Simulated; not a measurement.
## CuI under changes of volume

One of the cells (28.515 Å³/atom); the others are scaled copies at fixed shape and fractional positions:

```
I Cu
1.0
     4.31000    0.00000    0.00000
    -2.15500    3.73257    0.00000
     0.00000    0.00000    7.09000
I Cu
2 2
Direct
  0.66667 0.33333 0.88500
  0.33333 0.66667 0.38500
  0.66667 0.33333 0.50000
  0.33333 0.66667 0.00000
```

Measurements of this composition are mostly on another form, of space group No. 216.

```yaml
Program: an electronic-structure code
Functional: PBEsol
Potentials_or_basis: built-in PAW
Cutoff: "420 eV (not typed: the program's choice for these potentials)"
k_mesh: 7 × 7 × 4
Occupations: fermi-dirac, width 0.05 eV
Spin: no spin polarisation
```

```tsv
volume (Å³/atom)	energy over the lowest point (meV/atom)	pressure (GPa)	gap on the mesh (eV)	largest force (eV/Å)
26.804	0.00	-0.9	1.16	0.200
27.374	4.79	-1.8	1.10	0.173
27.945	12.51	-2.5	1.04	0.149
28.515	22.76	-3.2	0.99	0.126
29.085	?	?	?	?
29.655	49.62	-4.3	0.90	0.086
30.226	65.69	-4.7	0.86	0.069
```

What does the run at 29.085 Å³/atom give?

Energy over the lowest point 35.23 meV/atom; pressure -3.8 GPa; gap on the mesh 0.94 eV; largest force 0.105 eV/Å.

Worked out: A Birch-Murnaghan fit of order 3 (a polynomial in V^(-2/3)) to the other rows has its minimum at 26.29 Å³/atom, just outside them, with B0 = V·E''(V) = 49 GPa and B' = 5.3 at fixed shape and positions, which overstates the stiffness. It gives 35.23 meV/atom at 29.085 Å³/atom, against the run's 35.23, and -dE/dV = -3.8 GPa, against -3.8. A straight line through the other rows of the gap, of slope -2.48 eV per unit of ln V (its deformation potential), gives 0.95 eV, against the run's 0.94.

Energies are extrapolated to zero smearing.

Caveats: odd divisions of the mesh miss points on the zone boundary, where band edges often lie, so the gap on the mesh can be too wide; spin-orbit coupling is left out, which moves the levels of the heavy elements; the PAW data sets come from PBE, with cores solved anew for the run's functional, which leaves a small shift of forces and pressure.

Cost: 7 timed runs behind this (PBEsol single point; inputs of 4 atoms) took 7.4 to 11 s of wall time each (median 8.6 s), on one thread of Intel Xeon at 2.3 GHz. Launch command: `dft run input.yaml --threads 1 --pin off --max-ram 3584MiB --backend cpu --events-out ev --progress --plain --runs-dir out`. The hosts were shared, so the times are rough. The program was a development build.
